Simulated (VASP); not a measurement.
# CsI (Pm-3m) in VASP: dielectric tensor with PBEsol

Aim: the dielectric tensor of CsI with PBEsol.

Everything below comes from runs of VASP 6.6.1. Logs are shortened: lines on timing, memory, paths and dates and some standing lists are left out, and cuts for length are marked.

**1. The cell of the first run**

It takes space group Pm-3m (No. 221, cubic). Conventional cell: a = 4.504 Å, b = 4.504 Å, c = 4.504 Å, α = 90.00°, β = 90.00°, γ = 90.00°. Within 5.1 Å of Cs (site symmetry m-3m) lie 8 I at 3.90 Å and 6 Cs at 4.50 Å. I (site symmetry m-3m) has 8 Cs at 3.90 Å and 6 I at 4.50 Å within 5.1 Å.

**2. Dielectric tensor, PBEsol**

Contents of INCAR:

```
SYSTEM = CsI
PREC = Accurate
ENCUT = 520
EDIFF = 1E-8
ISMEAR = 0
SIGMA = 0.01
LREAL = .FALSE.
LASPH = .TRUE.
NELM = 80
ALGO = Normal
ISIF = 2
LWAVE = .FALSE.
LCHARG = .FALSE.
GGA = PS
LEPSILON = .TRUE.
```

Contents of KPOINTS:

```
regular mesh
0
G
  5 5 5
  0 0 0
```

Contents of POSCAR:

```
CsI
1.0
    4.5037547056      0.0000000000      0.0000000000
    0.0000000000      4.5037547056      0.0000000000
    0.0000000000      0.0000000000      4.5037547056
Cs I
1 1
Direct
    0.0000000000      0.0000000000      0.0000000000
    0.5000000000      0.5000000000      0.5000000000
```

Potentials or basis: VASP PAW PBE potentials, release 64 (Cs_sv, I).

Started as:

```console
cat potpaw_PBE.64/Cs_sv/POTCAR potpaw_PBE.64/I/POTCAR > POTCAR
mpirun -np 1 vasp_std > vasp.out
```

OUTCAR:

```text
SYSTEM = CsI
   PREC = Accurate
   ENCUT = 520
   EDIFF = 1E-8
   ISMEAR = 0
   LREAL = .FALSE.
   LASPH = .TRUE.
   NELM = 80
   ISIF = 2
   GGA = PS
   LEPSILON = .TRUE.

 ion  position               nearest neighbor table
   1  0.000  0.000  0.000-
   2  0.500  0.500  0.500-

  LATTYP: Found a simple cubic cell.
 ALAT       =     4.5037547056

  Lattice vectors:

 A1 = (   4.5037547056,   0.0000000000,   0.0000000000)
 A2 = (   0.0000000000,   4.5037547056,   0.0000000000)
 A3 = (   0.0000000000,   0.0000000000,   4.5037547056)

Analysis of symmetry for initial positions (statically):
=====================================================================
 Subroutine PRICEL returns:
 Original cell was already a primitive cell.

 Routine SETGRP: Setting up the symmetry group for a
 simple cubic supercell.

 Subroutine GETGRP returns: Found 48 space group operations
 (whereof 48 operations were pure point group operations)
 out of a pool of 48 trial point group operations.

The static configuration has the point symmetry O_h .

Analysis of symmetry for dynamics (positions and initial velocities):
=====================================================================
 Subroutine PRICEL returns:
 Original cell was already a primitive cell.

 Routine SETGRP: Setting up the symmetry group for a
 simple cubic supercell.

 Subroutine GETGRP returns: Found 48 space group operations
 (whereof 48 operations were pure point group operations)
 out of a pool of 48 trial point group operations.

The dynamic configuration has the point symmetry O_h .

 Subroutine INISYM returns: Found 48 space group operations
 (whereof 48 operations are pure point group operations),
 and found     1 'primitive' translations

----------------------------------------------------------------------------------------

                                     Primitive cell

  volume of cell :      91.3533

  direct lattice vectors                    reciprocal lattice vectors
     4.503754706  0.000000000  0.000000000     0.222036959  0.000000000  0.000000000
     0.000000000  4.503754706  0.000000000     0.000000000  0.222036959  0.000000000
     0.000000000  0.000000000  4.503754706     0.000000000  0.000000000  0.222036959

  length of vectors
     4.503754706  4.503754706  4.503754706     0.222036959  0.222036959  0.222036959

  position of ions in fractional coordinates (direct lattice)
     0.000000000  0.000000000  0.000000000
     0.500000000  0.500000000  0.500000000

  ion indices of the primitive-cell ions
   primitive index   ion index
                 1           1
                 2           2

----------------------------------------------------------------------------------------

 KPOINTS: regular mesh

Automatic generation of k-mesh.
 Grid dimensions read from file:
 generate k-points for:    5    5    5

 Generating k-lattice:

  Cartesian coordinates                     Fractional coordinates (reciprocal lattice)
     0.044407392  0.000000000  0.000000000     0.200000000  0.000000000  0.000000000
     0.000000000  0.044407392  0.000000000     0.000000000  0.200000000  0.000000000
     0.000000000  0.000000000  0.044407392     0.000000000  0.000000000  0.200000000

  Length of vectors
     0.044407392  0.044407392  0.044407392

  Shift w.r.t. Gamma in fractional coordinates (k-lattice)
     0.000000000  0.000000000  0.000000000

 Subroutine IBZKPT returns following result:
 ===========================================

 Found     10 irreducible k-points:

 Following reciprocal coordinates:
            Coordinates               Weight
  0.000000  0.000000  0.000000      1.000000
  0.200000  0.000000  0.000000      6.000000
  0.400000  0.000000  0.000000      6.000000
  0.200000  0.200000  0.000000     12.000000
  0.400000  0.200000  0.000000     24.000000
  0.400000  0.400000  0.000000     12.000000
  0.200000  0.200000  0.200000      8.000000
  0.400000  0.200000  0.200000     24.000000
  0.400000  0.400000  0.200000     24.000000
  0.400000  0.400000  0.400000      8.000000
   k-points           NKPTS =     10   k-points in BZ     NKDIM =     10   number of bands    NBANDS=     12
   number of dos      NEDOS =    301   number of ions     NIONS =      2
   total plane-waves  NPLWV =  46656
   dimension x,y,z NGX =    36 NGY =   36 NGZ =   36
   dimension x,y,z NGXF=    72 NGYF=   72 NGZF=   72
   ions per type =               1   1
   NGX,Y,Z   is equivalent  to a cutoff of  13.29, 13.29, 13.29 a.u.
   NGXF,Y,Z  is equivalent  to a cutoff of  26.58, 26.58, 26.58 a.u.
 SYSTEM =  CsI
   PREC   = accura    normal or accurate (medium, high low for compatibility)
   ISTART =      0    job   : 0-new  1-cont  2-samecut
   ICHARG =      2    charge: 1-file 2-atom 10-const
   ISPIN  =      1    spin polarized calculation?
   LNONCOLLINEAR =      F non collinear calculations
   LSORBIT =      F    spin-orbit coupling
   LASPH  =      T    aspherical Exc in radial PAW
   ENCUT  =  520.0 eV  38.22 Ry    6.18 a.u.   8.37  8.37  8.37*2*pi/ulx,y,z
   NELM   =     80;   NELMIN=  2; NELMDL= -5     # of ELM steps
   EDIFF  = 0.1E-07   stopping-criterion for ELM
   LREAL  =      F    real-space projection
   EDIFFG = 0.1E-06   stopping-criterion for IOM
   NSW    =      0    number of steps for IOM
   IBRION =     -1    ionic relax: 0-MD 1-quasi-New 2-CG
   NFREE  =      0    steps in history (QN), initial steepest desc. (CG)
   ISIF   =      2    stress and relaxation
   ISYM   =      2    0-nonsym 1-usesym 2-fastsym
   POTIM  = 0.5000    time-step for ionic-motion
   TEBEG  =    0.0;   TEEND  =   0.0 temperature during run
   PSTRESS=    0.0 pullay stress
   NELECT =      16.0000    total number of electrons
   NUPDOWN=      -1.0000    fix difference up-down
   EMIN   =  10.00;   EMAX   =-10.00  energy-range for DOS
   EFERMI =   0.00;   METHOD = LEGACY
   ISMEAR =     0;   SIGMA  =   0.01  broadening in eV -4-tet -1-fermi 0-gaus
   EFERMI_NEDOS =   21; number of points for ismear=-14 and -15
   IALGO  =     38    algorithm
   IMIX   =      4    mixing-type and parameters
     AMIX     =   0.40;   BMIX     =  1.00
     AMIX_MAG =   1.60;   BMIX_MAG =  1.00
  volume/ion in A,a.u.               =      45.68       308.24
  Fermi-wavevector in a.u.,A,eV,Ry     =   0.915954  1.730901 11.414891  0.838971
  Thomas-Fermi vector in A             =   2.040754
   LORBIT       =      0    0 simple, 1 ext, 2 COOP (PROOUT), +10 PAW based schemes
   GGA     = PS    functional components
   LHFCALC =     F    Hartree Fock is set to
   AEXX    =    0.0000 exact exchange contribution
   IVDW    =     0    specifies the selected vdW correction
   LEPSILON=     T    determine dielectric tensor
   LRPA    =     F    only Hartree local field effects (RPA)
 non-spin polarized calculation
 Gauss-broadening in eV      SIGMA  =   0.01
  energy-cutoff  :      520.00
  volume of cell :       91.35
 maximum number of plane-waves:      2517
 NGX is ok and might be reduce to    36
   NGX = 17   NGY = 17   NGZ = 17

--------------------------------------- Ionic step        1  -------------------------------------------

 number of electron      15.9999999 magnetization

 E-fermi :   0.9620     XC(G=0):  -8.1352

 val. band max:        0.8997370528   @ k =   0.4000   0.4000   0.0000
 cond. band min:       4.7903210544   @ k =   0.0000   0.0000   0.0000
 fundamental gap:      3.8905840016
 Fermi energy:         0.9619834102

 k-point     1 :       0.0000    0.0000    0.0000
  band No.  band energies     occupation
      1     -19.3612      2.00000
      2      -9.8094      2.00000
      3      -6.0386      2.00000
      4      -6.0386      2.00000
      5      -6.0386      2.00000
      6       0.8692      2.00000
      7       0.8692      2.00000
      8       0.8692      2.00000
      9       4.7903      0.00000
     10       4.9583      0.00000
     11       4.9583      0.00000
     12       8.7813      0.00000
[... 121 lines left out ...]
 k-point    10 :       0.4000    0.4000    0.4000
  band No.  band energies     occupation
      1     -19.2854      2.00000
      2      -9.5378      2.00000
      3      -6.3227      2.00000
      4      -6.3081      2.00000
      5      -6.3081      2.00000
      6      -0.3574      2.00000
      7      -0.3574      2.00000
      8      -0.2028      2.00000
      9       7.0365      0.00000
     10       7.6855      0.00000
     11       7.6855      0.00000
     12       8.8296      0.00000

  FORCE on cell =-STRESS in cart. coord.  units (eV):
  Direction    XX          YY          ZZ          XY          YZ          ZX
  --------------------------------------------------------------------------------------
  -------------------------------------------------------------------------------------
  Total        0.0458722      0.0458722      0.0458722     -0.0000000     -0.0000000     -0.0000000
  in kB        0.8045186      0.8045186      0.8045186     -0.0000000     -0.0000000     -0.0000000
  external PRESSURE =       0.8045186 kB  Pullay stress =       0.0000000 kB

 VOLUME and BASIS-vectors are now :
 -----------------------------------------------------------------------------
  energy-cutoff  :      520.00
  volume of cell :       91.35
      direct lattice vectors                 reciprocal lattice vectors
     4.503754706  0.000000000  0.000000000     0.222036959  0.000000000  0.000000000
     0.000000000  4.503754706  0.000000000     0.000000000  0.222036959  0.000000000
     0.000000000  0.000000000  4.503754706     0.000000000  0.000000000  0.222036959

 POSITION                                       TOTAL-FORCE (eV/Angst)
 -----------------------------------------------------------------------------------
      0.00000      0.00000      0.00000         0.000000      0.000000      0.000000
      2.25188      2.25188      2.25188         0.000000      0.000000      0.000000
 -----------------------------------------------------------------------------------
    total drift:                               -0.000000      0.000000      0.000000

  FREE ENERGIE OF THE ION-ELECTRON SYSTEM (eV)
  ---------------------------------------------------
  free  energy   TOTEN  =        -5.7740034217 eV

  energy  without entropy=       -5.7740034217  energy(sigma->0) =       -5.77400342

 HEAD OF MICROSCOPIC STATIC DIELECTRIC TENSOR (INDEPENDENT PARTICLE, excluding Hartree and local field effects)
 ------------------------------------------------------
           3.914417    -0.000000     0.000000
           0.000000     3.914417     0.000000
          -0.000000     0.000000     3.914417
 ------------------------------------------------------

 Free energy of the ion-electron system (eV)
  ---------------------------------------------------
  ---------------------------------------------------
  free energy    TOTEN  =        -0.72212332 eV

  energy without entropy =       -0.72212332

------------------------ aborting loop because EDIFF is reached ----------------------------------------

--------------------------------------- Ionic step        2  -------------------------------------------

------------------------ aborting loop because EDIFF is reached ----------------------------------------

--------------------------------------- Ionic step        3  -------------------------------------------

 Free energy of the ion-electron system (eV)
  ---------------------------------------------------
  ---------------------------------------------------
  free energy    TOTEN  =        -0.72212335 eV

  energy without entropy =       -0.72212335

------------------------ aborting loop because EDIFF is reached ----------------------------------------

 PIEZOELECTRIC TENSOR FIELD DIRECTION 3  (e Angst)
 -----------------------------------------------------------------------------
    -0.00046  0.00000  0.00000           (  0.00001  0.00000  0.00000)
     0.00000 -0.00046  0.00000           (  0.00000  0.00001 -0.00000)
    -0.00000 -0.00000 -0.00266           (  0.00000 -0.00000  0.00004)

 PIEZOELECTRIC TENSOR FIELD DIRECTION 3  (C/m^2)
 -----------------------------------------------------------------------------
    -0.00008  0.00000  0.00000
     0.00000 -0.00008  0.00000
    -0.00000 -0.00000 -0.00047

 MACROSCOPIC STATIC DIELECTRIC TENSOR (including local field effects in DFT)
 ------------------------------------------------------
           3.526780    -0.000000     0.000000
          -0.000000     3.526780     0.000000
           0.000000    -0.000000     3.526780
 ------------------------------------------------------

 PIEZOELECTRIC TENSOR (including local field effects)  for field in x, y, z        (e  Angst)
          XX          YY          ZZ          XY          YZ          ZX
  --------------------------------------------------------------------------------
  x     0.00000     0.00000     0.00000     0.00000     0.00000     0.00000
  y     0.00000     0.00000     0.00000     0.00000     0.00000     0.00000
  z     0.00000     0.00000     0.00000     0.00000     0.00000     0.00000

 PIEZOELECTRIC TENSOR (including local field effects)  for field in x, y, z        (C/m^2)
          XX          YY          ZZ          XY          YZ          ZX
  --------------------------------------------------------------------------------
  x     0.00000     0.00000     0.00000     0.00000     0.00000     0.00000
  y     0.00000     0.00000     0.00000     0.00000     0.00000     0.00000
  z     0.00000     0.00000     0.00000     0.00000     0.00000     0.00000

 BORN EFFECTIVE CHARGES (including local field effects) (in |e|, cummulative output)
 ---------------------------------------------------------------------------------
 ion    1
    1     1.32786    -0.00000    -0.00000
    2     0.00000     1.32786    -0.00000
    3    -0.00000    -0.00000     1.32786
 ion    2
    1    -1.32786     0.00000     0.00000
    2    -0.00000    -1.32786     0.00000
    3     0.00000     0.00000    -1.32786
```

It took 1.7 min on 1 thread of Intel Xeon 6975P-C (Granite Rapids), shared host; peak memory 0.24 GiB.

What came out:

| Quantity | Value |
| --- | --- |
| Band gap on the k mesh | 3.89 eV, indirect (least direct gap 3.92 eV) |
| Electronic dielectric tensor (diagonal) | 3.53 |
| Born charges (mean of the diagonal) | Cs +1.33; I -1.33 e |

Levels at points of the mesh, in eV from the valence-band top:
| k point | band 4 | band 5 | band 6 | band 7 | band 8 | band 9 | band 10 | band 11 | band 12 |
| --- | --- | --- | --- | --- | --- | --- | --- | --- | --- |
| (0.00, 0.00, 0.00) | -6.94 | -6.94 | -0.03 | -0.03 | -0.03 | 3.89 | 4.06 | 4.06 | 7.88 |

Electronic dielectric tensor:
```
3.53 0.00 0.00
0.00 3.53 0.00
0.00 0.00 3.53
```

Born effective charge tensors (e):
atom 1, Cs
```
1.33 0.00 0.00
0.00 1.33 0.00
0.00 0.00 1.33
```
atom 2, I
```
-1.33  0.00  0.00
 0.00 -1.33  0.00
 0.00  0.00 -1.33
```

Caveat: the PAW data sets were made with another functional, which shifts forces and pressure a little; spin-orbit coupling is left out, which moves the levels of the heavy elements. A k mesh can miss the band edges.
